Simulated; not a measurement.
Te on a Si site in Si

Computed with DFT PBE, scalar-relativistic, plane waves, PAW. Settings: 420 eV cutoff, 3×3×3 k-mesh, Gaussian smearing of 0.01 eV, collinear spin in charge +1 alone.

Host crystal, relaxed:

```cif
data_structure
_symmetry_space_group_name_H-M 'P 1'
_symmetry_Int_Tables_number 1
_cell_length_a 3.8679
_cell_length_b 3.8679
_cell_length_c 3.8679
_cell_angle_alpha 60.000
_cell_angle_beta 60.000
_cell_angle_gamma 60.000
_cell_volume 40.92
loop_
_atom_site_label
_atom_site_type_symbol
_atom_site_fract_x
_atom_site_fract_y
_atom_site_fract_z
_atom_site_occupancy
Si1 Si 0.75000 0.75000 0.75000 1
Si2 Si 0.50000 0.50000 0.50000 1
```

Supercell of 32 atoms, rows in host cell vectors: -1 -1 3; 3 -1 -1; -1 3 -1. Atoms relax at the host's cell from a start displaced at random by 0.06 Å near the defect, so other minima may exist. The cell is small, so energies carry finite-size errors of tenths of an eV. The host's Kohn–Sham gap is 0.61 eV.

Spin-orbit coupling is left out, which matters for the bands and energies of heavy elements.

Defect: Te on a Si site, charge +1.

Command:

```bash
dft run input.yaml --threads 4 --pin off --max-ram 8192MiB --backend cpu --events-out ev --progress --plain --runs-dir out
```

The input:

```yaml
crystal:
  lattice:
    - [5.4700937543, 5.4700937543, -5.4700937543]
    - [-5.4700937543, 5.4700937543, 5.4700937543]
    - [5.4700937543, -5.4700937543, 5.4700937543]
  atoms:
    - { symbol: Te, position: [0.4999509475, 0.7498559081, 1.0044539509], spin: 0.2 }
    - { symbol: Si, position: [0.2446173419, 0.7496320477, 0.2510784969] }
    - { symbol: Si, position: [0.0001441071, 0.749661934, 0.500455103] }
    - { symbol: Si, position: [0.5001313019, 1.0002490329, 0.7448357315] }
    - { symbol: Si, position: [0.7508073084, 0.7496265103, 0.7448458177] }
    - { symbol: Si, position: [0.2446233303, 1.0003055371, 1.0004493274] }
    - { symbol: Si, position: [0.006337777, 0.005144454, 0.2559315261] }
    - { symbol: Si, position: [0.5001600973, 0.2496687286, 0.5004606543] }
    - { symbol: Si, position: [0.7556918581, 0.0051823452, 0.5066251174] }
    - { symbol: Si, position: [0.2495164407, 0.2434358937, 0.7497680231] }
    - { symbol: Si, position: [0.0001504556, 0.2496558578, 0.0004394598] }
    - { symbol: Si, position: [0.5001365313, 0.4940499304, 0.251040111] }
    - { symbol: Si, position: [0.7556904439, 0.2558098227, 0.2559384109] }
    - { symbol: Si, position: [0.2494962593, 0.4989885405, 0.4942310135] }
    - { symbol: Si, position: [-0.0060576104, 0.4989562755, 0.7497466691] }
    - { symbol: Si, position: [0.7508164041, 0.4940935703, 0.0004462017] }
    - { symbol: Si, position: [0.218000521, 0.4670908962, 0.7197958324], spin: 0.2 }
    - { symbol: Si, position: [0.000435683, 0.4980746977, 0.0004157174] }
    - { symbol: Si, position: [0.751743759, 0.5014967159, 0.2520247597] }
    - { symbol: Si, position: [0.2485273523, 0.749616445, 0.5006807273] }
    - { symbol: Si, position: [0.5001401996, 0.4980652619, 0.500678663] }
    - { symbol: Si, position: [0.0004577197, 0.7496395576, 0.7488797627] }
    - { symbol: Si, position: [0.7804178464, 0.7483169804, -0.0049501626], spin: 0.2 }
    - { symbol: Si, position: [0.2520395964, 0.0012249463, 0.2520307281] }
    - { symbol: Si, position: [0.5038977995, 0.7493957379, 0.2878029733], spin: 0.2 }
    - { symbol: Si, position: [-0.0001297826, -0.0021988161, 0.500131991] }
    - { symbol: Si, position: [0.7517358275, 0.0012157964, 0.7522889627] }
    - { symbol: Si, position: [0.2485413037, 0.2498962352, 0.0003931606] }
    - { symbol: Si, position: [0.4999501853, 0.0299497074, -0.0009336304], spin: 0.2 }
    - { symbol: Si, position: [-0.0001165679, 0.2493436318, 0.2485776835] }
    - { symbol: Si, position: [0.7482691848, 0.2493415647, 0.5001109884] }
    - { symbol: Si, position: [0.5001765196, 0.2499143033, 0.7488702412] }
  host:
    lattice:
      - [0.0, 2.7350468771, 2.7350468771]
      - [2.7350468771, 0.0, 2.7350468771]
      - [2.7350468771, 2.7350468771, 0.0]
    atoms:
      - { symbol: Si, position: [0.75, 0.75, 0.75] }
      - { symbol: Si, position: [0.5, 0.5, 0.5] }
total_charge: 1
basis:
  ecutwfc: 420
  xc_grid: 2
kpoints:
  mp_grid: { grid: [3, 3, 3], shift: [0.0, 0.0, 0.0] }
hamiltonian:
  xc: pbe
scf:
  occupations: { method: gaussian, width: 0.01 }
output:
  forces: true
  stress: false
  eigenvalues: true
  populations: true
  charged_corrections:
    defect_position: [0.5, 0.75, 1.0]
    epsilon: [[12.9823, 0.0, 0.0], [0.0, 12.9823, 0.0], [0.0, 0.0, 12.9823]]
  write_density: true
  write_potential: true
  elf: true
  volumetric_format: npy
magnetization:
  spin_polarized: true
relax:
  adjacent_minimum: "off"
  f_tol: 0.025
  max_steps: 45
```

From the output:

```
Warning: RAYON_NUM_THREADS=4 ignored (pool sized by the plan → 4); use --threads N
Crystal: 32 atoms, lattice volume = 654.703 Å³
Basis set: ecut = 420 eV, 12839 PW (Γ), exchange–correlation on 128×128×128 points (8 copies of the dense FFT grid, shifted against one another)
Bands: 102, of which v1, the nominal top of the filled ones, is band 70 counted from 1 (69 counted from 0)
Symmetry: 1 space group operations
Space group: P1 (ITA 1), of the structure as read, at distance tolerance 8.7e-5 Å
k-points: 14 of 27 (time reversal used)
relax step   1: F+E_penalty+E_count = -26695.21989049 eV  Δ(F+E_penalty+E_count) = +0.000e0 eV  max|allowed force component| = 5.447e-1 eV/Å  Δτ_max = 0.0000 Å
relax step   2: F+E_penalty+E_count = -26695.25511446 eV  Δ(F+E_penalty+E_count) = -3.522e-2 eV  max|allowed force component| = 2.107e-1 eV/Å  Δτ_max = 0.0677 Å
relax step   3: F+E_penalty+E_count = -26695.26284738 eV  Δ(F+E_penalty+E_count) = -7.733e-3 eV  max|allowed force component| = 6.084e-3 eV/Å  Δτ_max = 0.0304 Å
relax step   4: F+E_penalty+E_count = -26695.26284744 eV  Δ(F+E_penalty+E_count) = -5.878e-8 eV  max|allowed force component| = 6.081e-3 eV/Å  Δτ_max = 0.0000 Å
SCF converged after 3 iterations
Free energy (F): -26695.262847 eV
E sigma→0 (E₀):  -26695.262705 eV
Fermi energy:    7.010782 eV
```

The relaxation gained 0.04 eV in 4 steps. It took 9 min on 4 threads of Intel(R) Xeon(R) Processor @ 2.10GHz (Emerald Rapids) (shared host), peak memory 2.6 GiB.